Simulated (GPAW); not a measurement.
# GdSe (Fm-3m) in GPAW: convergence with density grid spacing (A)

Aim: find how far density grid spacing (A) must go before the results for GdSe settle, at r2SCAN. This setting moves, with any that are tied to it; all else stays.

Everything below comes from runs of GPAW 26.7.0. Logs are shortened: lines on timing, memory, paths and dates and some standing lists are left out, and cuts for length are marked. The log counts tension as positive stress, the text compression.

**1. Starting point**

The structure is cubic, space group Fm-3m (No. 225). The conventional cell has a = 5.771 Å, b = 5.771 Å, c = 5.771 Å, α = 90.00°, β = 90.00°, γ = 90.00°. Around Gd (site symmetry m-3m) lie 6 Se at 2.89 Å. Se (site symmetry m-3m) has 6 Gd at 2.89 Å as nearest neighbours.

**2. With density grid spacing (A) 0.24**

run.py reads:

```python
from ase.dft.bandgap import bandgap
from ase.io import read, write
from ase.units import GPa
from gpaw import GPAW, PW

atoms = read('GdSe.xyz')
atoms.set_initial_magnetic_moments([7.0, 0.0])

calc = GPAW(mode=PW(800),
            h=0.24,
            xc='MGGA_X_R2SCAN+MGGA_C_R2SCAN',
            kpts={'size': (6, 6, 6), 'gamma': True},
            occupations={'name': 'fermi-dirac', 'width': 0.05},
            nbands=25,
            convergence={'density': 1e-05, 'energy': 1e-05},
            maxiter=100,
            txt='gpaw.txt')
atoms.calc = calc
energy = atoms.get_potential_energy()
forces = atoms.get_forces()
stress = atoms.get_stress()
calc.write('gs.gpw')
write('result.traj', atoms)
print(f'Energy: {energy:.6f} eV')
print('Forces (eV/A):')
print(forces.round(4))
print('Stress (GPa):', (stress / GPa).round(3))
print('Moments:', calc.get_magnetic_moments().round(3))
print('Fermi level:', round(calc.get_fermi_level(), 4), 'eV')
print(f'Gap: {bandgap(calc)[0]:.4f} eV, direct: {bandgap(calc, direct=True)[0]:.4f} eV')
```

GdSe.xyz reads:

```xyz
2
Lattice="0.0000000000 2.8855000000 2.8855000000 2.8855000000 0.0000000000 2.8855000000 2.8855000000 2.8855000000 0.0000000000" Properties=species:S:1:pos:R:3 pbc="T T T"
Gd     0.0000000000      0.0000000000      0.0000000000
Se     2.8855000000      2.8855000000      2.8855000000
```

Potentials or basis: GPAW PAW data sets (gpaw-data 1.2.1), pw.

Run with:

```bash
$ OMP_NUM_THREADS=1 python run.py
```

gpaw.txt:

```text
__  _  _
 | _ |_)|_||  |
 |__||  | ||/\| - 26.7.0

Input parameters:
  mode=PW(ecut=800.0),
  convergence={'density': 1e-05, 'energy': 1e-05},
  h=0.24,
  kpts=MonkhorstPack(size=(6, 6, 6), gamma=True),
  maxiter=100,
  nbands=25,
  occupations=Occupations(name='fermi-dirac', width=0.05),
  xc=XC(name='MGGA_X_R2SCAN+MGGA_C_R2SCAN')

Diagonalizing LCAO Hamiltonian
Converting LCAO to pw mode

                Se

       Gd

Atoms  # Å, Bohr magnetons
|   | symbol |        x |        y |        z |    initial magnetic moments |
|---|--------|----------|----------|----------|-----------------------------|
| 0 |     Gd | 0.000000 | 0.000000 | 0.000000 | ( 0.0000,  0.0000,  7.0000) |
| 1 |     Se | 2.885500 | 2.885500 | 2.885500 | ( 0.0000,  0.0000,  0.0000) |

Unit cell  # Å
| periodic |        x |        y |        z |  lengths |    angles |
|----------|----------|----------|----------|----------|-----------|
|      yes | 0.000000 | 2.885500 | 2.885500 | 4.080713 | 60.000000 |
|      yes | 2.885500 | 0.000000 | 2.885500 | 4.080713 | 60.000000 |
|      yes | 2.885500 | 2.885500 | 0.000000 | 4.080713 | 60.000000 |

Number of symmetries: 48
Symmetry operations  # r_c * U_cc + t_c -> r_c
|    | kind |            matrix            |
|----|------|------------------------------|
|  0 |  σ   |  1, 0, 0,  1, 0,-1,  1,-1, 0 |
|  1 |  C2  |  1, 0, 0,  1,-1, 0,  1, 0,-1 |
|  2 |  E   |  1, 0, 0,  0, 1, 0,  0, 0, 1 |
|  3 |  σ   |  1, 0, 0,  0, 0, 1,  0, 1, 0 |
|  4 |  C4  |  1, 0,-1,  1, 0, 0,  1,-1, 0 |
|  5 |  S6  |  1, 0,-1,  1,-1, 0,  1, 0, 0 |
|  6 |  σ   |  1, 0,-1,  0, 1,-1,  0, 0,-1 |
|  7 |  C3  |  1, 0,-1,  0, 0,-1,  0, 1,-1 |
|  8 |  S6  |  1,-1, 0,  1, 0, 0,  1, 0,-1 |
|  9 |  C4  |  1,-1, 0,  1, 0,-1,  1, 0, 0 |
| 10 |  C3  |  1,-1, 0,  0,-1, 1,  0,-1, 0 |
| 11 |  σ   |  1,-1, 0,  0,-1, 0,  0,-1, 1 |
| 12 |  σ   |  0, 1, 0,  1, 0, 0,  0, 0, 1 |
| 13 |  C4  |  0, 1, 0,  0, 1,-1, -1, 1, 0 |
| 14 |  C3  |  0, 1, 0,  0, 0, 1,  1, 0, 0 |
| 15 |  S6  |  0, 1, 0, -1, 1, 0,  0, 1,-1 |
| 16 |  C2  |  0, 1,-1,  1, 0,-1,  0, 0,-1 |
| 17 |  σ   |  0, 1,-1,  0, 1, 0, -1, 1, 0 |
| 18 |  S4  |  0, 1,-1,  0, 0,-1,  1, 0,-1 |
| 19 |  C4  |  0, 1,-1, -1, 1, 0,  0, 1, 0 |
| 20 |  C3  |  0, 0, 1,  1, 0, 0,  0, 1, 0 |
| 21 |  σ   |  0, 0, 1,  0, 1, 0,  1, 0, 0 |
| 22 |  S6  |  0, 0, 1,  0,-1, 1, -1, 0, 1 |
| 23 |  C4  |  0, 0, 1, -1, 0, 1,  0,-1, 1 |
| 24 |  S4  |  0, 0,-1,  1, 0,-1,  0, 1,-1 |
| 25 |  C3  |  0, 0,-1,  0, 1,-1,  1, 0,-1 |
| 26 |  C2  |  0, 0,-1,  0,-1, 0, -1, 0, 0 |
| 27 |  S6  |  0, 0,-1, -1, 0, 0,  0,-1, 0 |
| 28 |  S4  |  0,-1, 1,  1,-1, 0,  0,-1, 0 |
| 29 |  C4  |  0,-1, 1,  0, 0, 1, -1, 0, 1 |
| 30 |  C2  |  0,-1, 1,  0,-1, 0,  1,-1, 0 |
| 31 |  σ   |  0,-1, 1, -1, 0, 1,  0, 0, 1 |
| 32 |  C3  |  0,-1, 0,  1,-1, 0,  0,-1, 1 |
| 33 |  S6  |  0,-1, 0,  0, 0,-1, -1, 0, 0 |
| 34 |  S4  |  0,-1, 0,  0,-1, 1,  1,-1, 0 |
| 35 |  C2  |  0,-1, 0, -1, 0, 0,  0, 0,-1 |
| 36 |  C2  | -1, 1, 0,  0, 1, 0,  0, 1,-1 |
| 37 |  S6  | -1, 1, 0,  0, 1,-1,  0, 1, 0 |
| 38 |  S4  | -1, 1, 0, -1, 0, 1, -1, 0, 0 |
| 39 |  C3  | -1, 1, 0, -1, 0, 0, -1, 0, 1 |
| 40 |  S6  | -1, 0, 1,  0, 0, 1,  0,-1, 1 |
| 41 |  C2  | -1, 0, 1,  0,-1, 1,  0, 0, 1 |
| 42 |  C3  | -1, 0, 1, -1, 1, 0, -1, 0, 0 |
[... 98 lines left out ...]
    |    s |        |       9.935 |    0.847 |
    |    p |        |      20.699 |    1.005 |
    |    d |        |       0.000 |    0.847 |

    Using partial waves for Se as LCAO basis

Reference energy: -372805.106056  # eV

eigensolver:
  PPCG
  Converge bands: occupied
  niter=2

density mixing:
  MSR1-Mixer
  Pratt-step length: 0.05
  Maximum mixing coefficient: 0.75
  Old densities: 10
  SVD Regularization: 0.005
  Good broyden scale: 1.0
  Trust region scale: 1.0
  Backstep threshold: 4.0
  History deletion threshold: 6.0
  Fourier metric: weight=20.0, sigma=0.015

occupation numbers:
  Fermi-Dirac:
    width: 0.0500  # eV

poisson solver:
  ecut: 6400.0  # eV

xc functional:
  name: MGGA_X_R2SCAN+MGGA_C_R2SCAN with 2 nearest neighbor stencil

convergence criteria:
- Maximum integral of absolute [dens]ity change: 1e-05 electrons / valence electron
- Maximum [total energy] change in last 3 cyles: 1e-05 eV / valence electron
- Maximum integral of absolute [eigenst]ate change: 4e-08 eV^2 / valence electron
maximum number of iterations: 100

SCF iterations
|iter     | |      energy | eigst |  dens |  magmom |
|---------|-|-------------|-------|-------|---------|
|iter:   1| |  -58.486566 | +0.38 |       |  +6.9970|
|iter:   2| |  -46.039232 | -0.51 | -0.47 |  +6.9115|
|iter:   3| |  -45.568789 | -1.56 | -1.03 |  +6.9282|
|iter:   4| |  -44.515307 | -1.05 | -1.07 |  +6.9749|
|iter:   5| |  -44.847832 | -1.18 | -1.24 |  +7.0257|
|iter:   6| |  -44.431103 | -1.72 | -1.17 |  +6.9669|
|iter:   7| |  -44.503520 | -2.85 | -1.40 |  +6.9245|
|iter:   8| |  -44.535172 | -2.97 | -1.58 |  +6.8908|
|iter:   9| |  -44.536294 | -3.61 | -1.93 |  +6.8941|
|iter:  10| |  -44.538808 | -4.85 | -1.97 |  +6.9000|
|iter:  11| |  -44.543389 | -3.44 | -1.99 |  +6.9302|
|iter:  12| |  -44.547269 | -4.36 | -2.16 |  +7.0119|
|iter:  13| |  -44.547086 | -5.10 | -2.46 |  +7.0280|
|iter:  14| |  -44.546777 | -4.61 | -2.62 |  +7.0496|
|iter:  15| |  -44.546718 | -5.36 | -3.17 |  +7.0550|
|iter:  16| |  -44.546704c| -6.23 | -3.73 |  +7.0554|
|iter:  17| |  -44.546703c| -7.86c| -4.56 |  +7.0552|
|iter:  18| |  -44.546704c| -8.20c| -5.21c|  +7.0552|

Converged in 18 steps
Energy contributions relative to reference atoms: (reference = -372805.106056)

Energy contributions:
  Kinetic:          54.361815
  Coulomb:         -47.527897
  Zero:             -1.231993
  External:          0.000000
  Xc:              -50.145711
  Entropy:          -0.005835
  Spinorbit:         0.000000
  ----------------------------
  Free energy:     -44.549621
  Extrapolated:    -44.546704

dipole moment: (-32.144921, -32.144921, -32.144921)  # |e|*Ang

Total magnetic moment: (0.000000, 0.000000, 7.055174)

Local magnetic moments
|        x |        y |         z |
|----------|----------|-----------|
| 0.000000 | 0.000000 |  6.885301 |  # Gd   0
| 0.000000 | 0.000000 | -0.032338 |  # Se   1

Fermi level: 10.859
Eigenvalues  # (at kpt = [0.000, 0.000, 0.000])
| band index |      eig [eV] | occ [0-1] |      eig [eV] | occ [0-1] |
|------------|---------------|-----------|---------------|-----------|
|          0 |       -37.183 |     1.000 |       -33.401 |     1.000 |
|        ... |               |           |               |           |
|          5 |         4.476 |     1.000 |         7.272 |     1.000 |
|          6 |         4.476 |     1.000 |         7.272 |     1.000 |
|          7 |         4.476 |     1.000 |         7.272 |     1.000 |
|          8 |         4.657 |     1.000 |        11.162 |     0.002 |
|          9 |         4.712 |     1.000 |        11.162 |     0.002 |
|         10 |         4.712 |     1.000 |        11.162 |     0.002 |
[... 8 lines left out ...]
|         19 |        11.257 |     0.000 |        12.134 |     0.000 |
|         20 |        11.836 |     0.000 |        12.289 |     0.000 |
|        ... |               |           |               |           |
|         24 |        23.644 |     0.000 |        24.631 |     0.000 |

No gap
No difference between direct/indirect transitions

Forces  # eV/Ang
|        x |       y |        z |
|----------|---------|----------|
|  0.00000 | 0.00000 |  0.00000 |  # Gd   0
| -0.00000 | 0.00000 | -0.00000 |  # Se   1

Stress tensor  # eV/Ang^3
|         x |         y |         z |
|-----------|-----------|-----------|
| -0.013380 | -0.000000 |  0.000000 |
| -0.000000 | -0.013380 | -0.000000 |
|  0.000000 | -0.000000 | -0.013380 |

# Writing to gs.gpw (mode='')
```

Run time: 1.9 min. Hardware: 1 thread of Arm Neoverse V1, shared host; peak memory 0.99 GiB.

Results:

```
Free energy            : -44.5496 eV
Pressure               : 2.1 GPa
Band gap on the k mesh : none (metal or under the smearing width)
Net moment             : 7.06 μB per cell
Site moments           : Gd +6.89; Se -0.03 μB
```

**3. With density grid spacing (A) 0.2**

Edit run.py of step 2 so:

```diff
@@ -9,3 +9,3 @@
 calc = GPAW(mode=PW(800),
-            h=0.24,
+            h=0.2,
             xc='MGGA_X_R2SCAN+MGGA_C_R2SCAN',
```

GdSe.xyz is that of step 2.

Potentials or basis: GPAW PAW data sets (gpaw-data 1.2.1), pw.

Run with:

```bash
$ OMP_NUM_THREADS=1 python run.py
```

Run time: 2.6 min. Hardware: 1 thread of Arm Neoverse V1, shared host; peak memory 1 GiB.

What came out:

```
Free energy            : -44.5506 eV
Pressure               : 2.2 GPa
Band gap on the k mesh : none (metal or under the smearing width)
Net moment             : 7.06 μB per cell
Site moments           : Gd +6.89; Se -0.03 μB
```

**4. With density grid spacing (A) 0.17**

Edit run.py of step 3 so:

```diff
@@ -9,3 +9,3 @@
 calc = GPAW(mode=PW(800),
-            h=0.2,
+            h=0.17,
             xc='MGGA_X_R2SCAN+MGGA_C_R2SCAN',
```

GdSe.xyz is that of step 3.

Run with:

```bash
$ OMP_NUM_THREADS=1 python run.py
```

It took 2.7 min on 1 thread of Arm Neoverse V1, shared host; peak memory 1 GiB.

Results:

- Free energy: -44.5517 eV
- Pressure: 2.2 GPa
- Band gap on the k mesh: none (metal or under the smearing width)
- Net moment: 7.05 μB per cell
- Site moments: Gd +6.89; Se -0.03 μB

**5. With density grid spacing (A) 0.15**

Edit run.py of step 4 so:

```diff
@@ -9,3 +9,3 @@
 calc = GPAW(mode=PW(800),
-            h=0.17,
+            h=0.15,
             xc='MGGA_X_R2SCAN+MGGA_C_R2SCAN',
```

GdSe.xyz is that of step 4.

Run with:

```bash
$ OMP_NUM_THREADS=1 python run.py
```

Wall time 4.5 min (1 thread of Arm Neoverse V1, shared host); peak memory 1 GiB.

The run converged. Its results:

```yaml
Free_energy: -44.5521 eV
Pressure: 2.2 GPa
Band_gap_on_the_k_mesh: none (metal or under the smearing width)
Net_moment: 7.05 μB per cell
Site_moments: Gd +6.89; Se -0.03 μB
```

**6. With density grid spacing (A) 0.13**

Edit run.py of step 5 so:

```diff
@@ -9,3 +9,3 @@
 calc = GPAW(mode=PW(800),
-            h=0.15,
+            h=0.13,
             xc='MGGA_X_R2SCAN+MGGA_C_R2SCAN',
```

GdSe.xyz is that of step 5.

Potentials or basis: GPAW PAW data sets (gpaw-data 1.2.1), pw.

Run with:

```bash
$ OMP_NUM_THREADS=1 python run.py
```

Run time: 4.3 min. Hardware: 1 thread of Arm Neoverse V1, shared host; peak memory 1.1 GiB.

It converged, with:

| Item | Value |
| --- | --- |
| Free energy | -44.5523 eV |
| Pressure | 2.2 GPa |
| Band gap on the k mesh | none (metal or under the smearing width) |
| Net moment | 7.05 μB per cell |
| Site moments | Gd +6.89; Se -0.03 μB |

**7. With density grid spacing (A) 0.11**

Edit run.py of step 6 so:

```diff
@@ -9,3 +9,3 @@
 calc = GPAW(mode=PW(800),
-            h=0.13,
+            h=0.11,
             xc='MGGA_X_R2SCAN+MGGA_C_R2SCAN',
```

GdSe.xyz is that of step 6.

Run with:

```bash
$ OMP_NUM_THREADS=1 python run.py
```

Run time: 11 min. Hardware: 1 thread of Arm Neoverse V1, shared host; peak memory 1.2 GiB.

It converged, with:

- Free energy: -44.5524 eV
- Pressure: 2.2 GPa
- Band gap on the k mesh: none (metal or under the smearing width)
- Net moment: 7.05 μB per cell
- Site moments: Gd +6.89; Se -0.03 μB

**8. With density grid spacing (A) 0.09**

Edit run.py of step 7 so:

```diff
@@ -9,3 +9,3 @@
 calc = GPAW(mode=PW(800),
-            h=0.11,
+            h=0.09,
             xc='MGGA_X_R2SCAN+MGGA_C_R2SCAN',
```

GdSe.xyz is that of step 7.

Run with:

```bash
$ OMP_NUM_THREADS=1 python run.py
```

Run time: 13 min. Hardware: 1 thread of Arm Neoverse V1, shared host.

The run was cut off at its time limit.

**9. Summary**

| density grid spacing (A) | energy less the tightest run, at zero smearing (meV/atom) | SCF cycles | CPU time (s) | peak memory (GiB) |
| --- | --- | --- | --- | --- |
| 0.24 | 1.41 | 18 | 110 | 0.99 |
| 0.2 | 0.92 | 18 | 150 | 1 |
| 0.17 | 0.35 | 18 | 160 | 1 |
| 0.15 | 0.19 | 18 | 270 | 1 |
| 0.13 | 0.10 | 18 | 260 | 1.1 |
| 0.11 | 0.00 | 18 | 660 | 1.2 |
| 0.09 | timed out after 770 s | - | - | - |

Against the tightest run, the energy stays within 1 meV/atom from 0.2 on. The tightest run that finished is the yardstick and may itself not be fully converged.

Caveats: one-centre terms of the f shell are cut off; the PAW data sets were made with another functional, which shifts forces and pressure a little; spin-orbit coupling is left out, which moves the levels of the heavy elements; a cell with one magnetic atom can't hold antiferromagnetic order, which such compounds often take; without U or exact exchange the f levels are misplaced, which can shift volumes.
